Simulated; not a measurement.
**LiFeAs single point**

The input, for the program (plane waves, PAW):

```yaml
crystal:
  lattice:
    - [3.730693, 0.0, 0.0]
    - [0.0, 3.730693, 0.0]
    - [0.0, 0.0, 6.252905]
  atoms:
    - { symbol: As, position: [0.25, 0.25, 0.23626] }
    - { symbol: As, position: [0.75, 0.75, 0.76374] }
    - { symbol: Fe, position: [0.75, 0.25, 0.0] }
    - { symbol: Fe, position: [0.25, 0.75, 0.0] }
    - { symbol: Li, position: [0.25, 0.25, 0.655] }
    - { symbol: Li, position: [0.75, 0.75, 0.345] }
  symmetry: { tolerance: 0.0003 }
kpoints:
  mp_grid: { grid: [9, 9, 6], shift: [0, 0, 0] }
  band_path:
    path:
      - [0.0, 0.0, 0.0]
      - [0.0, 0.5, 0.0]
      - [0.5, 0.5, 0.0]
      - [0.0, 0.0, 0.0]
      - [0.0, 0.0, 0.5]
      - [0.0, 0.5, 0.5]
      - [0.5, 0.5, 0.5]
      - [0.0, 0.0, 0.5]
      - [0.0, 0.5, 0.0]
      - [0.0, 0.5, 0.5]
      - [0.5, 0.5, 0.0]
    npoints: 6
magnetization:
  spin_polarized: false
scf:
  occupations: { method: fermi_dirac }
  lower_state_search: "off"
  max_iter: 200
hamiltonian:
  pseudopotentials: { kind: paw }
  xc: pbe
basis:
  ecutwfc: 420
  fft_grid_basis: typed
output:
  forces: true
  stress: true
  eigenvalues: true
  bader: true
  populations: true
  elf: true
  write_potential: true
  volumetric_format: npy
  dos:
    e_range: [-12, 8]
    de: 0.05
    projected: { site_lists: { As: [As], Fe: [Fe], Li: [Li] } }
checkpoint:
  read: saved_state
```

The saved state is an earlier solution for the same cell, perhaps on another mesh. 

Excerpt of what it printed:

```
SCF iter   1: F=—  Δρ=4.36e-3  dr2=2.26e-2
SCF iter   2: F=—  Δρ=4.57e-3  dr2=1.73e-2
SCF iter   3: F=—  Δρ=5.39e-4  dr2=3.43e-4
SCF iter   4: F=—  Δρ=1.66e-4  dr2=1.31e-5
SCF iter   5: F=—  Δρ=6.52e-5  dr2=4.31e-6
SCF iter   6: F=-19085.2307 eV  Δρ=1.15e-5  dr2=5.95e-8
Free energy (F): -19085.2307 eV
Harris-Foulkes:  -19085.2307 eV  (|F-HF|=4.60e-8)
Internal energy: -19085.0791 eV  (E = F + TS)
E sigma→0 (E₀):  -19085.1549 eV
Entropy (-TS):   -0.1516 eV (-25.267 meV/atom)
Fermi energy:    10.9834 eV
--- Forces (eV/Å), atoms counted from 1 ---
  atom   1  As     0.0000     0.0000    -0.9049
  atom   2  As     0.0000     0.0000     0.9049
  atom   3  Fe     0.0000     0.0000     0.0000
  atom   4  Fe     0.0000     0.0000     0.0000
  atom   5  Li     0.0000     0.0000     0.2361
  atom   6  Li     0.0000     0.0000    -0.2361
--- Stress (GPa, compression-positive) ---
       -1.1624       0.0000       0.0000
        0.0000      -1.1624       0.0000
        0.0000       0.0000      -4.5130
  P = ⅓ Tr σ = -2.2793 GPa (-22.793 kbar)
--- Löwdin populations: 6 sites ---
  site symbol       q [e]
     0     As     15.5900
     1     As     15.5900
     2     Fe     15.6934
     3     Fe     15.6934
     4     Li      2.4077
     5     Li      2.4077
  spilling = 0.0091 (of n_electrons = 68.0000)
--- Bader charges: 6 sites ---
  site symbol  charge [e]  shift [e]
     0     As     -0.9570     0.0020
     1     As     -0.9570     0.0020
     2     Fe      0.1042     0.0027
     3     Fe      0.1042     0.0027
     4     Li      0.8528     0.0007
     5     Li      0.8528     0.0007
```

Absolute energies hang on the potentials; compare differences alone.

Origin: a database entry at a rescaled volume. Caveats: no spin polarisation, so a magnetic state may lie lower.

Timing: the run behind this (6 atoms in its input) took 60 s of wall time on one thread (processor not recorded). The program was a development build.
